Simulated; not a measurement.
MnGaGe under changes of volume

One of the cells (15.339 Å³/atom); the others are scaled copies at fixed shape and fractional positions:

```
CELL_PARAMETERS angstrom
3.94596 0.00000 0.00000
0.00000 3.94596 0.00000
0.00000 0.00000 5.91088
ATOMIC_POSITIONS crystal
Ge 0.50000 0.00000 0.71905
Ge 0.00000 0.50000 0.28095
Ga 0.50000 0.00000 0.29623
Ga 0.00000 0.50000 0.70377
Mn 0.50000 0.50000 0.00000
Mn 0.00000 0.00000 0.00000
```

The cell is a database's computed one.

| Item | Value |
| --- | --- |
| Program | unnamed code |
| Functional | PBEsol |
| Potentials or basis | built-in PAW |
| Cutoff | 420 eV (not typed: the program's choice for these potentials) |
| k mesh | 7 × 7 × 5 |
| Occupations | fermi-dirac, width 0.05 eV |
| Spin | collinear spin, ferromagnetic start |
| Starting moments | [0.0, 0.0, 0.0, 0.0, 4.0, 4.0] μB |

```csv
volume (Å³/atom),energy over the lowest point (meV/atom),pressure (GPa),moment (μB per cell),largest force (eV/Å)
14.419,0.00,-0.1,3.59,0.418
14.726,2.47,-2.3,3.83,0.359
15.033,8.55,-4.3,4.05,0.318
15.339,18.42,-6.2,4.20,0.313
15.646,?,?,?,?
15.953,48.38,-9.3,4.41,0.344
16.260,67.44,-10.5,4.52,0.360
```

Task: What does the run at 15.646 Å³/atom give?

Result: Energy over the lowest point 31.85 meV/atom; pressure -7.9 GPa; moment 4.30 μB per cell; largest force 0.328 eV/Å.

Worked out: A Birch-Murnaghan fit of order 3 (a polynomial in V^(-2/3)) to the other rows has its minimum at 14.41 Å³/atom, just outside them, with B0 = V·E''(V) = 107 GPa and B' = 3.1 at fixed shape and positions, which overstates the stiffness. It gives 31.84 meV/atom at 15.646 Å³/atom, against the run's 31.85, and -dE/dV = -7.8 GPa, against -7.9. A parabola through the other rows of the moment, of slope 0.384 μB per Å³/atom there, gives 4.33 μB, against the run's 4.30.

Energies are extrapolated to zero smearing.

Caveats: the PAW data sets come from PBE, with cores solved anew for the run's functional, which leaves a small shift of forces and pressure.

Cost: 7 timed runs behind this (PBEsol single point; inputs of 6 atoms) took 18 to 22 s of wall time each (median 20 s), on one thread of Intel Xeon at 2.3 GHz. Launch command: `dft run input.yaml --threads 1 --pin off --max-ram 3584MiB --backend cpu --events-out ev --progress --plain --runs-dir out`. The hosts were shared, and the program was a development build.
